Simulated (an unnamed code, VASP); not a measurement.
# AlAs: VASP beside the unnamed code

The input run.py:

```python
from ase.calculators.vasp import Vasp
from ase.dft.bandgap import bandgap
from ase.io import read

atoms = read('AlAs.xyz')
calc = Vasp(
    directory='calc',
    xc='pbe',
    pp='PBE',
    setups='gw',
    prec='Accurate',
    encut=550,
    ediff=1e-06,
    ismear=0,
    sigma=0.02,
    lreal=False,
    lasph=True,
    nelm=60,
    algo='Normal',
    isif=2,
    lwave=False,
    lcharg=False,
    kpts=[8, 8, 8],
    gamma=True,
)
atoms.calc = calc

print('energy (eV):', atoms.get_potential_energy())
print('free energy (eV):', atoms.get_potential_energy(force_consistent=True))
print('forces (eV/A):')
print(atoms.get_forces())
print('stress (eV/A^3, Voigt):', atoms.get_stress())
print('Fermi level (eV):', calc.get_fermi_level())
gap, top, bottom = bandgap(calc)
print('band gap (eV):', gap, 'from (spin, k, band)', top, 'to', bottom)
```

File AlAs.xyz:

```xyz
2
Lattice="0.0000000000 2.8304000000 2.8304000000 2.8304000000 0.0000000000 2.8304000000 2.8304000000 2.8304000000 0.0000000000" Properties=species:S:1:pos:R:3 pbc="T T T"
As     4.2456000000      4.2456000000      4.2456000000
Al     0.0000000000      0.0000000000      0.0000000000
```

Contents of input.yaml:

```yaml
crystal:
  lattice:
    - [0.0, 2.8304, 2.8304]
    - [2.8304, 0.0, 2.8304]
    - [2.8304, 2.8304, 0.0]
  atoms:
    - { symbol: As, position: [0.75, 0.75, 0.75] }
    - { symbol: Al, position: [0.0, 0.0, 0.0] }
hamiltonian:
  xc: pbe
  pseudopotentials: { kind: paw }
kpoints:
  mp_grid: { grid: [8, 8, 8] }
scf:
  occupations: { method: gaussian, width: 0.02 }
output:
  forces: true
  stress: true
  eigenvalues: true
```

Alike in both runs: task single point; functional PBE; k mesh 8 × 8 × 8; occupations gaussian, width 0.02 eV; no spin polarisation.

|  | VASP | unnamed code |
| --- | --- | --- |
| version | VASP 6.6.1 | unnamed code |
| potentials or method | VASP PAW PBE potentials, release 64 (As_GW, Al_GW) | unnamed-code PAW |
| plane-wave cutoff (eV) | 550 | 420 |
| valence electrons in the cell | 8 | 18 |

VASP gave:

| Item | Value |
| --- | --- |
| gap on the k mesh at the Fermi level (eV) | 1.43 |
| least direct gap on the mesh (eV) | 2.05 |
| pressure (GPa) | 2.7 |

Problem. Which values does the unnamed code return?

Solution. gap on the k mesh at the Fermi level (eV): 1.44; least direct gap on the mesh (eV): 2.05; pressure (GPa): 2.6.

The functional is the same, so the differences come from potentials, cutoffs and numerics. The two sets of potentials don't hold the same shells in valence.

A k mesh can miss the band edges. As with any semilocal functional, this PBE gap is likely too small.

Run times:

- unnamed code: 3.2 s of wall time on 2 threads of an Intel Xeon at 2.5 GHz (Skylake/Cascade Lake), started by `dft run input.yaml --threads 2 --pin off --max-ram 5632MiB --backend cpu --events-out ev --progress --plain --runs-dir out`.

Each time is that of a single run on a shared host, so it is rough. A time includes anything else that the run computed. The unnamed code was a development build. These times show the scale of the cost.
